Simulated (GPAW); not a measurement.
ZrNbN2: single point with LDA

The system is ZrNbN2.

```xyz
4
Lattice="1.6116 0.9305 5.1727 -1.6116 0.9305 5.1727 0.0000 -1.8609 5.1727" Properties=species:S:1:pos:R:3 pbc="T T T"
Nb    0.0000    0.0000    0.0000
Zr    0.0000    0.0000    7.7591
N     0.0000    0.0000    3.8917
N     0.0000    0.0000   11.6264
```

The cell comes from a database or a generator and needn't be the stable form of this composition.

| Item | Value |
| --- | --- |
| Program | GPAW 26.7.0 |
| Task | single point |
| Functional | LDA |
| Potentials or basis | the program's PAW data sets (release 1.2.1) made for this functional |
| Cutoff | 600 eV |
| Basis | pw |
| k mesh | 8 × 8 × 8 |
| Occupations | fermi-dirac, width 0.05 eV |
| Spin | no spin polarisation |
| Maxiter | 120 |
| Convergence | default |

The pressure is -26.3 GPa and the largest force is 0.126 eV/Å. The band gap on the k mesh is none (metal or under the smearing width).

Forces on the atoms (eV/Å):
```
Nb   0.000  0.000  0.000
Zr   0.000  0.000  0.000
N    0.000  0.000  0.126
N    0.000  0.000 -0.126
```

Stress tensor (GPa, compression positive):
```
-27.46   0.00   0.00
  0.00 -27.46   0.00
  0.00   0.00 -24.07
```

Levels at points of the mesh, in eV from the Fermi level:
```tsv
k point	band 13	band 14	band 15	band 16	band 17	band 18	band 19	band 20	band 21	band 22
(0.00, 0.00, 0.00)	-6.28	-2.91	-2.91	-2.83	-1.33	-1.33	-1.06	0.62	0.62	2.41
(0.50, 0.00, 0.00)	-5.56	-5.42	-5.17	-5.02	-1.38	-0.66	1.81	1.97	3.38	3.58
(0.50, 0.50, 0.00)	-6.07	-5.07	-4.10	-3.54	-3.45	1.62	1.83	2.33	2.52	3.88
(0.50, 0.50, 0.50)	-5.29	-5.29	-4.93	-4.93	-0.34	-0.34	-0.31	0.46	0.88	0.88
```

Run time: 93 s on 1 thread of Arm Neoverse V2 (shared host), peak memory 0.29 GiB.

Caveat: the cutoff is short for stress and forces, so pressures can be off by a GPa or more; so large a pressure means that the cell lies far from this level's equilibrium, or that cutoff or potentials fall short; the program warned that so skewed a cell can give wrong results.
